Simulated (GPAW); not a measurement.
The system is YSi.

```
CELL_PARAMETERS angstrom
2.14330 -5.28377 0.00000
2.14330 5.28377 0.00000
0.00000 0.00000 3.83365
ATOMIC_POSITIONS crystal
Y 0.85937 0.14063 0.25000
Y 0.14063 0.85937 0.75000
Si 0.57552 0.42448 0.25000
Si 0.42448 0.57552 0.75000
```

The cell is a database's computed one.

Base run:

- Program: GPAW 26.7.0
- Functional: PBEsol
- Potentials or basis: PAW data sets generated in the run's folder for this functional
- Cutoff: 450 eV
- Basis: pw
- k mesh: 6 × 6 × 6
- Occupations: fermi-dirac, width 0.05 eV
- Spin: no spin polarisation

Its results: band gap on the k mesh none (metal or under the smearing width); pressure -2.9 GPa; largest force 0.091 eV/Å.

Q: The run is repeated on the same cell with these changes: functional from PBEsol to LDA; potentials or basis from PAW data sets generated in the run's folder for this functional to the program's PAW data sets (release 1.2.1) made for this functional. What comes out?

A: Band gap on the k mesh none (metal or under the smearing width); pressure -5.0 GPa; largest force 0.123 eV/Å.

Caveats: the cutoff is short for stress and forces, so pressures can be off by a GPa or more.

Not every run made on this cell is shown here.

Wall-clock times with 4 atoms in the input: PBEsol single point, 62 s on one thread of Arm Neoverse V2; LDA single point, 73 s on one thread of Arm Neoverse V1. Each time covers all that its run computed. The hosts were shared, so the times are rough.
